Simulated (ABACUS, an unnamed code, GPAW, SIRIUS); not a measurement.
## MnSe: 4 runs at one level of theory

```
Se Mn
1.0
     0.00000    2.91000    2.91000
     2.91000    0.00000    2.91000
     2.91000    2.91000    0.00000
Se Mn
1 1
Direct
  0.74046 0.76411 0.75328
  0.98277 0.00222 0.01638
```

Atoms were shifted at random by some hundredths of an Å from the given cell, which wasn't relaxed again for these runs.

Alike in all runs: task single point; functional PBEsol; k mesh 8 × 8 × 8; occupations fermi-dirac, width 0.05 eV; collinear spin, ferromagnetic start; no spin-orbit coupling. Pressure is positive in compression and, in plane waves, holds the error of the finite cutoff.

| program and potentials | plane-wave cutoff (eV) | notes | band gap (eV) | pressure (GPa) | net moment per atom (μB) | largest force (eV/Å) |
| --- | --- | --- | --- | --- | --- | --- |
| GPAW, PAW data sets generated for this functional | 600 | 10.5 valence electrons an atom on average | no gap | -0.06 | 2.43 | 0.320 |
| SIRIUS, PseudoDojo 0.4.1 PBEsol standard (scalar relativistic) | 1307 | 15.5 valence electrons an atom on average | no gap | 0.05 | 2.45 | 0.316 |
| unnamed code, all-electron LAPW, scalar-relativistic | - | - | no gap | -0.22 | 2.44 | 0.312 |
| ABACUS, PseudoDojo NC SR 0.4.1 PBEsol standard, plane waves | 1320 | 15.5 valence electrons an atom on average | no gap | 0.04 | 2.45 | 0.316 |

Force on atom 1 (Se), eV/Å:

```csv
program and potentials,x,y,z
"GPAW, PAW data sets generated for this functional",0.036,0.089,-0.306
"SIRIUS, PseudoDojo 0.4.1 PBEsol standard (scalar relativistic)",0.036,0.088,-0.301
"unnamed code, all-electron LAPW, scalar-relativistic",0.035,0.086,-0.298
"ABACUS, PseudoDojo NC SR 0.4.1 PBEsol standard, plane waves",0.036,0.087,-0.301
```

None finds a gap. The pressure spans -0.22 (unnamed code, all-electron LAPW, scalar-relativistic) to 0.05 GPa (SIRIUS, PseudoDojo 0.4.1 PBEsol standard (scalar relativistic)), with all-electron results at -0.22. The net moment per atom spans 2.43 (GPAW, PAW data sets generated for this functional) to 2.45 μB (SIRIUS, PseudoDojo 0.4.1 PBEsol standard (scalar relativistic)), with all-electron results at 2.44. The state is the one that the start led to, which needn't be the lowest.

Differences between rows come from potentials, basis sets and numerical settings, since the functional is the same but for its coding. Runs on potential files found faulty are left out.

Wall times with 2 atoms in the input: PBEsol single point in the unnamed code, 3 min on 2 threads. The times give a sense of scale. The hosts were shared, and the unnamed code was a development build.
